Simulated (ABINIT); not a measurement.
**SiRu: single point with PBEsol**

SiRu:

```
CELL_PARAMETERS angstrom
2.91612 0.00000 0.00000
0.00000 2.91612 0.00000
0.00000 0.00000 2.91612
ATOMIC_POSITIONS crystal
Ru 0.00000 0.00000 0.00000
Si 0.50000 0.50000 0.50000
```

The cell comes from a database or a generator and needn't be the stable form of this composition.

| Quantity | Value |
| --- | --- |
| Program | ABINIT 10.8.3 (patched build) |
| Task | single point |
| Functional | PBEsol |
| Potentials or basis | PseudoDojo NC SR PBEsol v0.4.1 standard |
| Cutoff | 1143 eV |
| k mesh | 7 × 7 × 7 |
| Occupations | fermi-dirac, width 0.05 eV |
| Spin | no spin polarisation |

- Pressure: -0.4 GPa
- Band gap on the k mesh: none (metal or under the smearing width)
- Valence electrons inside the program's atomic spheres: Ru 12.99; Si 1.78

Levels at points of the mesh, in eV from the Fermi level:
| k point | band 8 | band 9 | band 10 | band 11 | band 12 | band 13 |
| --- | --- | --- | --- | --- | --- | --- |
| (0.00, 0.00, 0.00) | -0.76 | -0.76 | -0.76 | 2.83 | 2.83 | 2.83 |

Wall time 19 s on 1 thread of Arm Neoverse V1, with other jobs on the host, peak memory 0.07 GiB.
